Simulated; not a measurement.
LuN (Fm-3m) under strain

LuN (started from an entry of an open crystallographic database), relaxed with r2SCAN in a plane-wave code. The symmetry is Fm-3m (No. 225, cubic); a = 4.738 Å in the conventional setting, 13.29 Å³ an atom. Lu is surrounded by 6 N at 2.37 Å; N is surrounded by 6 Lu at 2.37 Å.

The axes x, y and z are those of this cell:
```xyz
2
Lattice="0.0000 2.3689 2.3689 2.3689 0.0000 2.3689 2.3689 2.3689 0.0000" Properties=species:S:1:pos:R:3 pbc="T T T"
Lu    0.0000    0.0000    0.0000
N     2.3689    2.3689    2.3689
```

Unstrained: HSE06 gives an indirect gap of 0.847 eV, from Γ to X; the least direct gap is 1.582 eV at X. Meshes: HSE06 6×6×6. Strains are changes of length per length. After each strain the atoms were relaxed again with r2SCAN within the symmetry that the strain leaves, so tilts or polar shifts that break it weren't tested; points keep the names that they have in the unstrained zone. Spin-unpolarised throughout; all numbers are computed.

Changes of the least gap in eV (an overlap counts as a negative gap):

| strain | volume change (%) | space group | HSE06 |
| --- | --- | --- | --- |
| isotropic -1.61 % on every length | -4.8 | Fm-3m | -0.185 |
| isotropic -1.12 % on every length | -3.3 | Fm-3m | -0.126 |

Isotropic -1.61 % on every length. HSE06: the gap goes from 0.847 to 0.662 eV (-0.185 eV). For HSE06, dE_g/d ln V = 3.8 eV over this step.

Isotropic -1.12 % on every length. HSE06: the gap goes from 0.847 to 0.721 eV (-0.126 eV). For HSE06, dE_g/d ln V = 3.7 eV over this step.

Spin-orbit coupling is left out.

The meshes of the hybrids are coarse, so their gaps aren't converged to the digits shown.

Cost: 6 timed runs behind this (inputs of 2 atoms) took 1.2 to 37 s of wall time each (median 20 s), on 2 to 4 threads of AMD EPYC 7R13 (Zen 3) or Arm Neoverse N1. Of these: r2SCAN relaxation, 4.2 s on 2 threads; HSE06 single point (3 runs), 35 to 37 s each on 2 to 4 threads. The times give a sense of scale, and aren't a controlled comparison. The hosts were shared, and the program was a development build.
